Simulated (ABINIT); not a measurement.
Here is an ABINIT 10.8.3 (patched build) calculation.

Contents of run.abi:

```
# Datasets: ground state, then fixed potential
ndtset 2

# Pseudopotentials
pp_dirpath "./"
pseudos "As.GGA_PBE-JTH.xml, Al.GGA_PBE-JTH.xml"

# Structure
acell 7.5641769609 7.5641769609 7.5641769609
rprim
     0.0000000000     0.7071067812     0.7071067812
     0.7071067812     0.0000000000     0.7071067812
     0.7071067812     0.7071067812     0.0000000000
ntypat 2
znucl 33 13
natom 2
typat 1 2
xred
     0.7500000000     0.7500000000     0.7500000000
     0.0000000000     0.0000000000     0.0000000000

# Plane-wave basis
ecut 544.227725 eV
pawecutdg 40.0

# Exchange and correlation
ixc -144130

# Bands and occupations
occopt 3
tsmear 0.05 eV

# SCF cycle
nstep 100

# Output
iomode 3
prtwf 0
prteig 0
prtebands 0
enunit 1
prtden1 1

# Dataset 1
kptopt1 1
ngkpt1 8 8 8
nshiftk1 1
shiftk1 0.0 0.0 0.0
nband1 13
tolvrs1 1.0e-9

# Dataset 2: bands along G-X-W-K-G-L-U-W-L-K
iscf2 -2
getden2 1
nband2 17
nbdbuf2 2
tolwfr2 1.0e-12
kptopt2 -9
ndivsm2 5
prteig2 1
prtvol2 -3
kptbounds2
     0.0000000000     0.0000000000     0.0000000000
     0.5000000000     0.0000000000     0.5000000000
     0.5000000000     0.2500000000     0.7500000000
     0.3750000000     0.3750000000     0.7500000000
     0.0000000000     0.0000000000     0.0000000000
     0.5000000000     0.5000000000     0.5000000000
     0.6250000000     0.2500000000     0.6250000000
     0.5000000000     0.2500000000     0.7500000000
     0.5000000000     0.5000000000     0.5000000000
     0.3750000000     0.3750000000     0.7500000000
```

Potentials or basis: JTH PAW PBE v2.0.

Run with:

```bash
$ abinit run.abi > log 2>&1
```

Q: Estimate the band gap on the k mesh.

A: 1.58 eV, indirect (least direct gap 1.99 eV).

Q: Predict the pressure.

A: 4.6 GPa.

Levels at the corners of the path, in eV from the valence-band top:
| point | band 6 | band 7 | band 8 | band 9 | band 10 | band 11 | band 12 | band 13 |
| --- | --- | --- | --- | --- | --- | --- | --- | --- |
| Γ | -11.90 | 0.00 | 0.00 | 0.00 | 1.99 | 4.34 | 4.34 | 4.34 |
| X | -9.96 | -5.43 | -2.15 | -2.15 | 1.58 | 2.35 | 10.38 | 10.38 |
| W | -9.93 | -5.10 | -3.13 | -2.77 | 4.45 | 5.63 | 5.77 | 6.13 |
| K | -9.99 | -5.18 | -3.35 | -1.78 | 2.34 | 5.03 | 8.25 | 8.37 |
| Γ | -11.90 | 0.00 | 0.00 | 0.00 | 1.99 | 4.34 | 4.34 | 4.34 |
| L | -10.50 | -5.54 | -0.82 | -0.82 | 2.13 | 4.79 | 4.79 | 7.90 |
| U | -9.99 | -5.18 | -3.35 | -1.78 | 2.34 | 5.03 | 8.25 | 8.37 |
| W | -9.93 | -5.10 | -3.13 | -2.77 | 4.45 | 5.63 | 5.77 | 6.13 |
| L | -10.50 | -5.54 | -0.82 | -0.82 | 2.13 | 4.79 | 4.79 | 7.90 |
| K | -9.99 | -5.18 | -3.35 | -1.78 | 2.34 | 5.03 | 8.25 | 8.37 |

Caveat: the PAW data sets were made with another functional, which shifts forces and pressure a little.

The rPW86PBE band structure behind this (2 atoms in its input) took 57 s (wall time) on one thread of Arm Neoverse V1. The host was shared, so the time is rough.
